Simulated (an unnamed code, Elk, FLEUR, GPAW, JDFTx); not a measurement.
# Fitting the PBEsol energy curve of WC

```xyz
2
Lattice="0.0000 2.1927 2.1927 2.1927 0.0000 2.1927 2.1927 2.1927 0.0000" Properties=species:S:1:pos:R:3 pbc="T T T"
W     0.0000    0.0000    0.0000
C     2.1927    2.1927    2.1927
```

The cell is a database's computed one, not the measured one.

The cell was scaled at fixed shape and fractions and run with FLEUR, all-electron, FLAPW; PBEsol, k mesh 10 × 10 × 10 on the cell of 2 atoms, fermi-dirac occupations of 0.05 eV, no spin polarisation, no spin-orbit coupling. Energies are those that the program minimises, any entropy of the smearing included. For a metal such a mesh isn't converged to the digits shown.

```tsv
V (Å³/atom)	energy over the lowest row (meV/atom)
9.9096	14.45
10.1204	1.57
10.3313	0.00
10.5421	8.55
10.7530	26.15
10.9638	?
11.1747	85.04
```

Problem. Fit the third-order Birch-Murnaghan form, give V0, B0 and B′, and predict the energy left open.

Solution. With y = (V0/V)^(2/3), E = E0 + (9 V0 B0/16) [(y - 1)³ B′ + (y - 1)² (6 - 4y)]. Least squares through the rows shown give V0 = 10.2564 Å³/atom, E0 = -0.66 meV, B0 = 388.5 GPa (1 eV/Å³ = 160.218 GPa) and B′ = 4.28, with a largest miss of 0.02 meV. At V = 10.9638 the form with these constants gives 51.94 meV; the run gave 51.99 meV an atom. Other set-ups at this level, from all their volumes (Å³/atom, GPa): Elk, all-electron APW+lo, large basis: V0 10.255, B0 388.7; GPAW, PAW data sets generated for this functional: V0 10.244, B0 390.8; JDFTx, PseudoDojo-SR-PBEsol-0.4.1-standard with smoothed tails: V0 10.267, B0 389.4; the unnamed code, all-electron LAPW, scalar-relativistic: V0 10.252, B0 388.8.

Wall times with 2 atoms in the input, where recorded: PBEsol equation of state in the unnamed code, 93 s on one thread of Arm Neoverse V1. Each time covers all that its run computed. The hosts were shared with other jobs. The unnamed code was a development build.
